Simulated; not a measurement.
A series in volume per atom on GdIn

All results are calculated. Periodic Kohn-Sham DFT of a crystal at fixed atoms; pressure and stress are positive in compression; the energy is the free energy less that of spherical unpolarised free atoms; site moments are those in the method's own spheres, positive along +z.

Cell of the first row (space group Pm-3m, No. 221):
```
CELL_PARAMETERS angstrom
3.74830 0.00000 0.00000
0.00000 3.74830 0.00000
0.00000 0.00000 3.74830
ATOMIC_POSITIONS crystal
Gd 0.00000 0.00000 0.00000
In 0.50000 0.50000 0.50000
```

Settings of every row: method frozen-core PAW; functional PBE; relativity scalar; k mesh 9x9x9; filling fermi-dirac; smearing width 0.05 eV; wave cutoff 420 eV; paw set soft_2.

Atom:
```csv
element,start moment (bohr magneton)
Gd,7
In,0
```

Limits: no spin-orbit coupling on heavy atoms; open f shell, the state may not be the lowest; the cell comes from a prototype or a list of computed structures and needn't be the stable phase; with one magnetic atom in the cell only parallel moments are possible.

```csv
row,volume per atom (Å³),pressure (GPa),cell moment (bohr magneton)
1,26.331,3.063,7.208
2,26.42,2.848,7.209
3,27.248,?,?
4,27.429,0.62,7.212
5,28.091,-0.622,7.213
6,28.934,-1.978,7.214
7,29.776,-3.118,7.216
```

Question: what pressure should row 3 give?

Worked fit of pressure. Take u = (V_r/V)^(2/3) − 1 with V_r = 27.76 Å³ an atom, which is twice the finite (Eulerian) strain; such expansions in the strain, on which the Birch-Murnaghan equation of state is built, carry the rest volume and the bulk modulus. The shown rows have u = 0.03586, 0.03353, 0.00803, -0.00787, -0.02724, -0.04566. Least squares give pressure = −0.0205 + 78.016 × u + 223.29 × u² GPa; a straight line predicts inner rows, each left out in turn, worse (root mean square 0.18 against 0.0024 GPa). The rows lie off it by -0.001, 0.002, 0.000, -0.001, 0.002, -0.001. The withheld row has u = 0.01249, so the fit gives −0.0205 + 78.016 × (0.01249) + 223.29 × (0.01249)² = 0.989 GPa.

The calculation gave 0.987 GPa. The fit lies 0.002 GPa (0.032 % of the column's range) above it; its largest miss of a shown row is 0.002 GPa.

The other values of row 3: cell moment 7.212 bohr magneton.

Timing: 7 timed runs behind this (inputs of 2 atoms) took 6.1 to 37 s of wall time each (median 18 s), on one thread (processor not recorded). The program was a development build.
